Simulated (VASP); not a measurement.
Here is a VASP 6.6.1 calculation.

File INCAR:

```
PREC     = Accurate       # precision mode
ENCUT    = 520            # plane-wave cutoff, eV
EDIFF    = 1E-7           # SCF threshold, eV
ISMEAR   = 0              # smearing method
SIGMA    = 0.02           # smearing width, eV
LREAL    = False          # projectors in reciprocal space
LASPH    = True           # aspherical terms in the spheres
NELM     = 100            # most SCF steps
ALGO     = Fast           # electronic algorithm
ISIF     = 2              # what is computed and relaxed
LWAVE    = False          # write WAVECAR
LCHARG   = True           # write CHGCAR
GGA      = PE             # functional
IVDW     = 12             # dispersion correction
LELF     = True           # ELF
LVHAR    = True         
NBANDS   = 18             # bands
```

KPOINTS

```
Automatic mesh
0
Gamma
  12 12 6
```

File POSCAR:

```
NiO2
1.0
    2.4366534784     -1.4068195902     -0.0003836384
    2.4366534784      1.4068195902     -0.0003836384
   -1.6073183451      0.0000000000      4.4814567008
Ni O
1 2
Direct
    0.0000000000      0.0000000000      0.0000000000
    0.7359720354      0.7359720354      0.2101184387
    0.2640279646      0.2640279646      0.7898815613
```

Potentials or basis: VASP PAW PBE potentials, release 64 (Ni, O).

Run with:

```console
$ cat potpaw_PBE.64/Ni/POTCAR potpaw_PBE.64/O/POTCAR > POTCAR
$ mpirun -np 1 vasp_std > vasp.out
```

Estimate the pressure.

0.7 GPa.

What does it give for the dispersion energy per atom?

-0.158 eV.

Forces in eV/Å, atoms in the order of the input:
```
Ni   0.000  0.000  0.000
O    0.002  0.000  0.069
O   -0.002  0.000 -0.069
```

Spin polarisation is off, so any magnetic state and its effect on volume and gap are missing.

The PBE+D3(BJ) single point behind this (3 atoms in its input) needed 65 s of wall time on one MPI rank of Intel Xeon 6975P-C (Granite Rapids). The host was shared with other jobs.
